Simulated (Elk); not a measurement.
Bands of K

```
K
1.0
     4.76240    0.00000    0.00000
    -2.38120    4.12436    0.00000
     0.00000    0.00000    7.82997
K
2
Direct
  0.33333 0.66667 0.25000
  0.66667 0.33333 0.75000
```

Atom numbers follow the list: K1, K2.

The conventional cell has a = 4.762 Å, b = 4.762 Å, c = 7.830 Å, α = 90.00°, β = 90.00°, γ = 120.00°.

The cell is the one relaxed in the Materials Project (mp-1184755), not relaxed further here; entries there can be hypothetical.

Method: DFT, PBE, all-electron APW+lo, Dirac cores, scalar-relativistic bands in Elk 11.2.3 with local patches.

Numerical set-up: a Γ-centred 8×8×5 k mesh, Fermi–Dirac smearing of 0.0544 eV, R·Kmax = 8 on the mean sphere radius, lmax = 10, no spin polarisation; local orbitals for empty d or f shells were added to the species files; no run of a second program bears this one out, and levels, gaps and moments can depend on Elk's basis and start.

Points in fractions of the reciprocal vectors of this cell: Γ (0, 0, 0), M (0.5, 0, 0), K (0.333, 0.333, 0), A (0, 0, 0.5), L (0.5, 0, 0.5), H (0.333, 0.333, 0.5). The path joins them by straight lines in the order Γ–M–K–Γ–A–L–H–A–L; legs that retrace an earlier one aren't tabulated. Energies are in eV from the Fermi level.

Task: Metal or insulator at this level of theory?

Result: No gap opens: metallic or semimetallic.

Task: Tabulate bands 7 to 12, counted from the lowest band of the run, along the path.

Result: 
```tsv
k (1/Å)	point	band 7	band 8	band 9	band 10	band 11	band 12
0.00	Γ	-15.59	-15.59	-2.08	0.32	0.53	4.06
0.10		-15.59	-15.59	-2.03	0.36	0.56	3.80
0.20		-15.59	-15.59	-1.90	0.50	0.63	3.37
0.30		-15.59	-15.59	-1.68	0.73	0.75	2.85
0.41		-15.59	-15.59	-1.38	0.91	1.02	2.28
0.51		-15.60	-15.59	-1.00	1.13	1.33	1.71
0.61		-15.60	-15.60	-0.56	1.05	1.38	1.73
0.71		-15.60	-15.60	-0.06	0.49	1.61	1.95
0.76	M	-15.60	-15.60	0.15	0.28	1.66	1.98
0.81		-15.60	-15.60	0.16	0.28	1.67	1.98
0.91		-15.60	-15.60	0.23	0.34	1.73	1.92
1.01		-15.61	-15.60	0.38	0.45	1.73	1.83
1.10		-15.61	-15.61	0.60	0.61	1.35	1.98
1.20	K	-15.61	-15.61	0.81	0.87	0.87	2.08
1.30		-15.61	-15.61	0.32	1.09	1.16	1.91
1.40		-15.61	-15.60	-0.19	1.39	1.43	1.62
1.49		-15.60	-15.60	-0.66	1.33	1.51	1.74
1.59		-15.60	-15.60	-1.07	1.09	1.28	2.12
1.69		-15.60	-15.59	-1.43	0.89	0.97	2.55
1.79		-15.59	-15.59	-1.71	0.70	0.73	2.99
1.89		-15.59	-15.59	-1.91	0.49	0.62	3.43
1.98		-15.59	-15.59	-2.04	0.36	0.55	3.81
2.08	Γ	-15.59	-15.59	-2.08	0.32	0.53	4.06
2.17		-15.59	-15.59	-2.04	-0.06	0.93	4.01
2.26		-15.59	-15.59	-1.94	-0.49	1.44	3.76
2.35		-15.59	-15.59	-1.77	-0.89	1.95	3.39
2.44		-15.59	-15.59	-1.53	-1.24	2.46	2.94
2.48	A	-15.59	-15.59	-1.39	-1.39	2.70	2.70
2.53		-15.59	-15.59	-1.38	-1.38	2.71	2.71
2.63		-15.59	-15.59	-1.30	-1.30	2.73	2.73
2.74		-15.60	-15.60	-1.13	-1.13	2.77	2.77
2.84		-15.60	-15.60	-0.88	-0.88	2.68	2.68
2.94		-15.60	-15.60	-0.56	-0.56	2.29	2.29
3.04		-15.60	-15.60	-0.18	-0.18	1.78	1.78
3.14		-15.60	-15.60	0.26	0.26	1.27	1.27
3.24	L	-15.60	-15.60	0.64	0.64	0.86	0.86
3.34		-15.60	-15.60	0.68	0.68	0.88	0.88
3.44		-15.60	-15.60	0.80	0.80	0.95	0.95
3.54		-15.60	-15.60	0.97	0.97	1.08	1.08
3.63		-15.60	-15.60	1.15	1.15	1.27	1.27
3.68	H	-15.60	-15.60	1.22	1.22	1.31	1.31
3.73		-15.60	-15.60	1.08	1.08	1.38	1.38
3.83		-15.60	-15.60	0.62	0.62	1.61	1.61
3.93		-15.60	-15.60	0.16	0.16	1.89	1.89
4.03		-15.60	-15.60	-0.26	-0.26	2.21	2.21
4.12		-15.60	-15.60	-0.62	-0.62	2.54	2.54
4.22		-15.60	-15.60	-0.92	-0.92	2.76	2.76
4.32		-15.60	-15.60	-1.15	-1.15	2.77	2.77
4.42		-15.59	-15.59	-1.30	-1.30	2.73	2.73
4.51		-15.59	-15.59	-1.38	-1.38	2.71	2.71
4.56	A	-15.59	-15.59	-1.39	-1.39	2.70	2.70
```

Run time: the Elk run behind this (2 atoms in its input) needed 4.5 min of wall time on one thread of Arm Neoverse V1. Command: `OMP_NUM_THREADS=1 elk`. The host was shared with other jobs.
